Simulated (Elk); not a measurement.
Band structure of Ca

```
Ca
1.0
    -2.09649    2.10173    2.44535
     2.09649   -2.10173    2.44535
     2.09649    2.10173   -2.44535
Ca
1
Direct
  0.50000 0.50000 0.00000
```

The conventional cell has a = 4.193 Å, b = 4.203 Å, c = 4.891 Å, α = 90.00°, β = 90.00°, γ = 90.00°. Around Ca (atom 1) lie 12 Ca at 3.85 to 4.20 Å.

Structure from Materials Project entry mp-1183455 (possibly hypothetical), not relaxed further.

Computed with DFT, PBE, all-electron APW+lo, Dirac cores, scalar-relativistic bands (Elk 11.2.3 with local patches).

Settings: a Γ-centred 11×11×11 k mesh, Fermi–Dirac smearing of 0.0272 eV, R·Kmax = 8 on the mean sphere radius, lmax = 10, no spin polarisation; local orbitals for empty d or f shells were added to the species files; no run of a second program bears this one out, and levels, gaps and moments can depend on Elk's basis and start.

Points in fractions of the reciprocal vectors of this cell: Γ (0, 0, 0), X (0.5, 0.5, -0.5), F2 (0.434, 0.566, -0.434), Σ0 (-0.434, 0.434, 0.434), Y0 (0.435, -0.435, 0.435), U0 (0.565, 0.435, -0.435). The path joins them by straight lines in the order Γ–X–F2–Σ0–Γ–Y0–U0–X–Γ; legs that retrace an earlier one aren't tabulated. Energies are in eV from the Fermi level.

(1) Is there a gap?

(2) List the levels between -8 and 6 eV at the symmetry points.

Answers

(1) None at this level of theory (metallic, semimetallic, or a small gap that the functional closes).

(2) 
Γ: -4.00, 2.15, 2.16, 2.75, 2.87, 3.57
X: -0.11, 0.29, 2.38, 4.00, 4.15 (×2), 4.70, 4.74
F2: -0.01, 0.27, 2.16, 3.46, 4.06, 4.15, 4.55, 5.43
Σ0: -0.01, 0.27, 2.16, 3.46, 4.06, 4.15, 4.55, 5.43
Y0: -0.01, 0.27, 2.17, 3.48, 4.06, 4.13, 4.54, 5.45
U0: -0.01, 0.27, 2.17, 3.48, 4.06, 4.13, 4.54, 5.45

The Elk run behind this took 61 s of wall time on one thread of Arm Neoverse V1. Launch command: `OMP_NUM_THREADS=1 elk`. The host was shared with other jobs, which can slow a run.
